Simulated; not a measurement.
Cr:

```xyz
2
Lattice="2.7140 0.0000 0.0000 -1.3570 2.3504 0.0000 0.0000 0.0000 4.4100" Properties=species:S:1:pos:R:3 pbc="T T T"
Cr    1.3570    0.7835    3.3075
Cr    0.0000    1.5669    1.1025
```

This isn't the form of Cr at room conditions, which is bcc.

- Program: an electronic-structure code
- Task: relaxation of cell and atoms
- Functional: PBEsol0
- Potentials or basis: built-in PAW
- Cutoff: 420 eV (not typed: the program's choice for these potentials)
- k mesh: 6 × 6 × 3
- Occupations: fermi-dirac, width 0.05 eV
- Spin: collinear spin, ferromagnetic start
- Starting moments: [3.0, 3.0] μB

At the start: volume 14.07 Å³/atom.

Q: Where does the relaxation end?

A: It ends after 8 steps and the volume is 11.51 Å³/atom (-18.2 %); space group P6_3/mmc (No. 194, to 0.05 Å); moment 2.76 μB per cell.

The path:
```tsv
step	energy change (eV)	largest force (eV/Å)	volume (Å³)
1	0.0000	0.0000	28.13
2	-0.5426	0.0000	24.24
3	-0.5893	0.0000	22.78
4	-0.5909	0.0000	23.09
5	-0.5912	0.0000	23.01
6	-0.5873	0.0000	23.01
7	-0.5873	0.0000	23.02
8	-0.5873	0.0000	23.02
```

Final structure:
```xyz
2
Lattice="2.5351 0.0000 0.0000 -1.2676 2.1955 0.0000 0.0000 0.0000 4.1353" Properties=species:S:1:pos:R:3 pbc="T T T"
Cr    1.2676    0.7318    3.1015
Cr    0.0000    1.4636    1.0338
```

Caveat: the k mesh is coarse (spacing up to 0.47 Å⁻¹), so the values aren't converged, least of all with exact exchange; the magnetic or orbital state may not be the lowest; the volume moved by over 15 %; the plane-wave basis is chosen anew once the cell has moved, so the energies of steps on either side of that aren't comparable; the volume moved by -18 % from the deposited cell, more than functionals usually miss; the PAW data sets come from PBE, with cores solved anew for the run's functional, which leaves a small shift of forces and pressure.

A run of the PBEsol0 cell relaxation behind this (2 atoms in its input) took 2.1 min on 2 threads of Arm Neoverse V2, with a peak memory of 0.63 GiB. Command: `dft run input.yaml --threads 2 --pin off --max-ram 5632MiB --backend cpu --events-out ev --progress --plain --runs-dir out`. The host was shared, and the program was a development build.
